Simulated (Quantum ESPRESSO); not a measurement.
# MoSe2 (P6_3/mmc) in Quantum ESPRESSO: equation of state, part 2 of 2

Quantum ESPRESSO 7.5. Earlier steps stand in the parts before.

### 5 Single point, PBEsol, 20.13 Å³/atom

The input, pw.in:

```
&CONTROL
  calculation = 'scf'
  prefix = 'pwscf'
  outdir = './tmp'
  pseudo_dir = './pseudo'
  tstress = .true.
  disk_io = 'nowf'
/
&SYSTEM
  ibrav = 0
  nat = 6
  ntyp = 2
  ecutwfc = 45
  ecutrho = 360
  nbnd = 36
  occupations = 'smearing'
  smearing = 'fd'
  degauss = 0.00367493
/
&ELECTRONS
  conv_thr = 1.2d-09
  electron_maxstep = 120
  mixing_beta = 0.5
/
ATOMIC_SPECIES
Mo    95.9500 mo_pbesol_v1.uspp.F.UPF
Se    78.9710 se_pbesol_v1.uspp.F.UPF
CELL_PARAMETERS angstrom
   3.2880000000    0.0000000000    0.0000000000
  -1.6440000000    2.8474915276    0.0000000000
   0.0000000000    0.0000000000   12.9000000000
ATOMIC_POSITIONS crystal
Mo     0.6666666667    0.3333333333    0.7500000000
Mo     0.3333333333    0.6666666667    0.2500000000
Se     0.6666666667    0.3333333333    0.3750000000
Se     0.3333333333    0.6666666667    0.8750000000
Se     0.6666666667    0.3333333333    0.1250000000
Se     0.3333333333    0.6666666667    0.6250000000
K_POINTS automatic
9 9 2 0 0 0
```

Potentials or basis: GBRV 1.5 PBEsol.

The run is started by

```console
> OMP_NUM_THREADS=1 mpirun -n 2 pw.x -nk 2 -in pw.in > pw.out
```

pw.out:

```text
This program is part of the open-source Quantum ESPRESSO suite
     for quantum simulation of materials; please cite
         "P. Giannozzi et al., J. Phys.:Condens. Matter 21 395502 (2009);
         "P. Giannozzi et al., J. Phys.:Condens. Matter 29 465901 (2017);
         "P. Giannozzi et al., J. Chem. Phys. 152 154105 (2020);
     in publications or presentations arising from this work. More details at

     Message from routine setup:
     using ibrav=0 with symmetry is DISCOURAGED, use correct ibrav instead

     K-points division:     npool     =       2
     Subspace diagonalization in iterative solution of the eigenvalue problem:
     a serial algorithm will be used

     G-vector sticks info
     --------------------
     sticks:   dense  smooth     PW     G-vecs:    dense   smooth      PW
     Sum         955     475    151                94101    33207    5595

     Using Slab Decomposition

     bravais-lattice index     =            0
     lattice parameter (alat)  =       6.2134  a.u.
     unit-cell volume          =     815.0431 (a.u.)^3
     number of atoms/cell      =            6
     number of atomic types    =            2
     number of electrons       =        52.00
     number of Kohn-Sham states=           36
     kinetic-energy cutoff     =      45.0000  Ry
     charge density cutoff     =     360.0000  Ry
     scf convergence threshold =      1.2E-09
     mixing beta               =       0.5000
     number of iterations used =            8  plain     mixing
     Exchange-correlation= SLA  PW   PSX  PSC
                           (   1   4  10   8   0   0   0)

     celldm(1)=   6.213419  celldm(2)=   0.000000  celldm(3)=   0.000000
     celldm(4)=   0.000000  celldm(5)=   0.000000  celldm(6)=   0.000000

     crystal axes: (cart. coord. in units of alat)
               a(1) = (   1.000000   0.000000   0.000000 )
               a(2) = (  -0.500000   0.866025   0.000000 )
               a(3) = (   0.000000   0.000000   3.923358 )

     reciprocal axes: (cart. coord. in units 2 pi/alat)
               b(1) = (  1.000000  0.577350 -0.000000 )
               b(2) = (  0.000000  1.154701  0.000000 )
               b(3) = (  0.000000 -0.000000  0.254884 )

     PseudoPot. # 1 for Mo read from file:
     mo_pbesol_v1.uspp.F.UPF
     Pseudo is Ultrasoft + core correction, Zval = 14.0
     Generated by new atomic code, or converted to UPF format
[... 26 lines left out ...]
     Se                6.00    78.97100     Se( 1.00)

     24 Sym. Ops., with inversion, found (12 have fractional translation)

   Cartesian axes

     site n.     atom                  positions (alat units)
         1        Mo     tau(   1) = (   0.5000000   0.2886751   2.9425182  )
         2        Mo     tau(   2) = (  -0.0000000   0.5773503   0.9808394  )
         3        Se     tau(   3) = (   0.5000000   0.2886751   1.4712591  )
         4        Se     tau(   4) = (  -0.0000000   0.5773503   3.4329380  )
         5        Se     tau(   5) = (   0.5000000   0.2886751   0.4904197  )
         6        Se     tau(   6) = (  -0.0000000   0.5773503   2.4520985  )

     number of k points=    24  Fermi-Dirac smearing, width (Ry)=  0.0037
                       cart. coord. in units 2pi/alat
        k(    1) = (   0.0000000   0.0000000   0.0000000), wk =   0.0123457
        k(    2) = (   0.0000000   0.0000000  -0.1274419), wk =   0.0123457
        k(    3) = (   0.0000000   0.1283001   0.0000000), wk =   0.0740741
        k(    4) = (   0.0000000   0.1283001  -0.1274419), wk =   0.0740741
        k(    5) = (   0.0000000   0.2566001   0.0000000), wk =   0.0740741
        k(    6) = (   0.0000000   0.2566001  -0.1274419), wk =   0.0740741
[... 16 lines left out ...]
        k(   23) = (   0.3333333   0.5773503   0.0000000), wk =   0.0246914
        k(   24) = (   0.3333333   0.5773503  -0.1274419), wk =   0.0246914

     Dense  grid:    94101 G-vectors     FFT dimensions: (  40,  40, 150)

     Smooth grid:    33207 G-vectors     FFT dimensions: (  27,  27, 108)

     Initial potential from superposition of free atoms

     starting charge      51.9978, renormalised to      52.0000
     Starting wfcs are   42 randomized atomic wfcs

     Self-consistent Calculation

     iteration #  1     ecut=    45.00 Ry     beta= 0.50
     Davidson diagonalization with overlap
     ethr =  1.00E-02,  avg # of iterations =  3.5

     Threshold (ethr) on eigenvalues was too large:
     Diagonalizing with lowered threshold

     Davidson diagonalization with overlap
     ethr =  7.31E-04,  avg # of iterations =  1.0

     total energy              =    -452.03274105 Ry
     estimated scf accuracy    <       0.39476703 Ry
[... 64 lines left out ...]
     iteration # 11     ecut=    45.00 Ry     beta= 0.50
     Davidson diagonalization with overlap
     ethr =  2.72E-12,  avg # of iterations =  1.9

     End of self-consistent calculation

          k = 0.0000 0.0000 0.0000 (  4205 PWs)   bands (ev):

   -50.5891 -50.5890 -24.7910 -24.7910 -24.6102 -24.6102 -24.6101 -24.6101
    -4.4683  -4.2349  -3.3491  -2.9744   3.9344   4.9638   7.2851   7.6863
     7.6863   7.6987   7.6987   8.7583   8.7583   8.7970   8.7970   9.5272
     9.7650  10.6390  13.0434  13.0434  13.0934  13.0934  13.3391  13.3391
    13.5159  13.5159  15.7020  16.1063
[... 179 lines left out ...]
   -50.5602 -50.5602 -24.8242 -24.8242 -24.7851 -24.7851 -24.7216 -24.7216
    -2.2504  -2.2504  -2.1053  -2.1053   4.7932   4.7932   5.3848   5.3848
     5.9363   5.9363   6.3761   6.3761   7.2880   7.2880   8.0372   8.0372
    10.0345  10.0345  11.5123  11.5123  12.8092  12.8092  13.3539  13.3539
    14.5955  14.5955  16.7580  16.7580

     the Fermi energy is    11.0101 ev

!    total energy              =    -452.20769376 Ry
     estimated scf accuracy    <          1.5E-11 Ry
     smearing contrib. (-TS)   =      -0.00000058 Ry
     internal energy E=F+TS    =    -452.20769318 Ry

     The total energy is F=E-TS. E is the sum of the following terms:
     one-electron contribution =    -182.43117962 Ry
     hartree contribution      =     113.57120762 Ry
     xc contribution           =    -156.41738624 Ry
     ewald contribution        =    -226.93033495 Ry

     convergence has been achieved in  11 iterations

     Computing stress (Cartesian axis) and pressure

          total   stress  (Ry/bohr**3)                   (kbar)     P=       29.66
   0.00007197   0.00000000   0.00000000           10.59        0.00        0.00
   0.00000000   0.00007197   0.00000000            0.00       10.59        0.00
   0.00000000   0.00000000   0.00046094            0.00        0.00       67.81

=------------------------------------------------------------------------------=
   JOB DONE.
=------------------------------------------------------------------------------=
```

Results:

- Free energy: -6152.5991 eV
- Pressure: 3.0 GPa
- Band gap on the k mesh: 0.87 eV, indirect (least direct gap 1.37 eV)

Caveat: an odd mesh through Γ misses points on the zone boundary, where band edges often lie; this functional lacks dispersion, which binds the layers, so the pressure and a relaxed spacing across them are unreliable.

### 6 Single point, PBEsol, 20.53 Å³/atom

pw.in, as its differences from that of step 5:

```diff
@@ -28,5 +28,5 @@
 CELL_PARAMETERS angstrom
-   3.2880000000    0.0000000000    0.0000000000
-  -1.6440000000    2.8474915276    0.0000000000
-   0.0000000000    0.0000000000   12.9000000000
+   3.3097754690    0.0000000000    0.0000000000
+  -1.6548877345    2.8663496370    0.0000000000
+   0.0000000000    0.0000000000   12.9854329533
 ATOMIC_POSITIONS crystal
```

Potentials or basis: GBRV 1.5 PBEsol.

The run is started by

```console
> OMP_NUM_THREADS=1 mpirun -n 2 pw.x -nk 2 -in pw.in > pw.out
```

The run converged. Its results:

| Property | Result |
| --- | --- |
| Free energy | -6152.6252 eV |
| Pressure | 0.3 GPa |
| Band gap on the k mesh | 0.87 eV, indirect (least direct gap 1.34 eV) |

Caveat: an odd mesh through Γ misses points on the zone boundary, where band edges often lie; this functional lacks dispersion, which binds the layers, so the pressure and a relaxed spacing across them are unreliable.

### 7 Single point, PBEsol, 20.93 Å³/atom

pw.in, as its differences from that of step 6:

```diff
@@ -28,5 +28,5 @@
 CELL_PARAMETERS angstrom
-   3.3097754690    0.0000000000    0.0000000000
-  -1.6548877345    2.8663496370    0.0000000000
-   0.0000000000    0.0000000000   12.9854329533
+   3.3312681198    0.0000000000    0.0000000000
+  -1.6656340599    2.8849628185    0.0000000000
+   0.0000000000    0.0000000000   13.0697563093
 ATOMIC_POSITIONS crystal
```

The run is started by

```console
> OMP_NUM_THREADS=1 mpirun -n 2 pw.x -nk 2 -in pw.in > pw.out
```

The run converged. Its results:

```yaml
Free_energy: -6152.6127 eV
Pressure: -2.1 GPa
Band_gap_on_the_k_mesh: 0.87 eV, indirect (least direct gap 1.31 eV)
```

Caveat: an odd mesh through Γ misses points on the zone boundary, where band edges often lie; this functional lacks dispersion, which binds the layers, so the pressure and a relaxed spacing across them are unreliable.

### 8 Single point, PBEsol, 21.34 Å³/atom

pw.in, as its differences from that of step 7:

```diff
@@ -28,5 +28,5 @@
 CELL_PARAMETERS angstrom
-   3.3312681198    0.0000000000    0.0000000000
-  -1.6656340599    2.8849628185    0.0000000000
-   0.0000000000    0.0000000000   13.0697563093
+   3.3524869601    0.0000000000    0.0000000000
+  -1.6762434801    2.9033388733    0.0000000000
+   0.0000000000    0.0000000000   13.1530054092
 ATOMIC_POSITIONS crystal
```

The run is started by

```console
> OMP_NUM_THREADS=1 mpirun -n 2 pw.x -nk 2 -in pw.in > pw.out
```

Results (log left out):

```yaml
Free_energy: -6152.5655 eV
Pressure: -4.3 GPa
Band_gap_on_the_k_mesh: 0.87 eV, indirect (least direct gap 1.27 eV)
```

Caveat: an odd mesh through Γ misses points on the zone boundary, where band edges often lie; this functional lacks dispersion, which binds the layers, so the pressure and a relaxed spacing across them are unreliable.

### 9 Equation of state, PBEsol

Potentials or basis: GBRV 1.5 PBEsol.

This step only gathers the single runs of the series.

What came out:

| Item | Value |
| --- | --- |
| Equilibrium volume | 20.60 Å³/atom |
| Bulk modulus at fixed shape and positions | 129 GPa |
| Pressure derivative of the bulk modulus | 4.4 |

Energy against volume, from the lowest point:
```tsv
volume (Å³/atom)	energy (meV/atom)
18.922	63.65
19.324	35.31
19.727	15.85
20.129	4.34
20.532	0.00
20.935	2.08
21.337	9.95
```

Caveat: the cell was scaled at fixed shape and fractional positions, which overstates the stiffness of a crystal with free parameters, most of all of layers and chains; this functional lacks dispersion, which binds the layers, so the pressure and a relaxed spacing across them are unreliable.
